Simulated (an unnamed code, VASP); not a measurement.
**MgTe in VASP and in the unnamed code**

```xyz
4
Lattice="4.2143 0.0000 0.0000 -2.1071 3.6497 0.0000 0.0000 0.0000 6.8621" Properties=species:S:1:pos:R:3 pbc="T T T"
Mg    0.0000    0.0000    3.4311
Mg    0.0000    0.0000    0.0000
Te    0.0000    2.4331    1.7155
Te    2.1071    1.2166    5.1466
```

The cell comes from a database or a generator and needn't be the stable form of this composition.

Alike in both runs: task single point; functional PBEsol; k mesh 4 × 4 × 3; no spin polarisation.

|  | VASP | unnamed code |
| --- | --- | --- |
| version | VASP 6.6.1 | unnamed code |
| potentials or method | VASP PAW PBE potentials, release 64 (Mg, Te) | plane waves, PAW |
| plane-wave cutoff (eV) | 520 | 463 |
| occupations | gaussian, width 0.01 eV | fixed |
| valence electrons in the cell | 16 | 52 |

The unnamed code gave:

| Property | Result |
| --- | --- |
| gap on the k mesh at the Fermi level (eV) | 1.43 |

**Question.** Estimate VASP's values.

**Answer.** gap on the k mesh at the Fermi level (eV): 1.41.

The two sets of potentials don't hold the same shells in valence.

Caveats: the k mesh is coarse (spacing up to 0.43 Å⁻¹), so the values aren't converged; spin-orbit coupling is left out, which moves the levels of the heavy elements; an odd mesh through Γ misses points on the zone boundary, where band edges often lie. PBEsol gaps usually lie below the measured ones, often by a third to a half.
